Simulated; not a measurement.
**Sc: the effect of target pressure**

The system is Sc.

```
CELL_PARAMETERS angstrom
3.30900 0.00000 0.00000
-1.65450 2.86568 0.00000
0.00000 0.00000 5.27330
ATOMIC_POSITIONS crystal
Sc 0.66667 0.33333 0.75000
Sc 0.33333 0.66667 0.25000
```

Alike in all runs:

* Program: an electronic-structure code
* Task: relaxation of cell and atoms
* Functional: PBE
* Potentials or basis: built-in PAW
* Cutoff: 420 eV (not typed: the program's choice for these potentials)
* k mesh: 9 × 9 × 5
* Occupations: fermi-dirac, width 0.05 eV
* Spin: no spin polarisation

Each run relaxes the cell or the atoms first.

```tsv
target pressure	relaxed volume (Å³/atom)
0 GPa	?
2 GPa	23.83
5 GPa	22.76
10 GPa	21.33
20 GPa	19.25
30 GPa	17.69
```

**Question.** What does the run with target pressure 0 GPa give?

**Answer.** Relaxed volume 24.68 Å³/atom.

Worked out: In Murnaghan's law V^(-B') rises as a straight line in P. The other rows fit best with B' = 2.5, V0 = 24.61 Å³/atom and B0 = 59 GPa, which gives 24.61 Å³/atom at 0 GPa, against the run's 24.68.

Caveats: the plane-wave basis is chosen anew once the cell has moved, so the energies of steps on either side of that aren't comparable; the volume moved by over 15 % (some runs).

Time and hardware: 6 timed runs behind this (PBE cell relaxation; inputs of 2 atoms) took 3.2 to 5.1 s of wall time each (median 4.7 s), on 2 threads of Intel Xeon Platinum 8375C (Ice Lake). Launch command: `dft run input.yaml --threads 2 --pin off --max-ram 5632MiB --backend cpu --events-out ev --progress --plain --runs-dir out`. The hosts were shared, and the program was a development build.
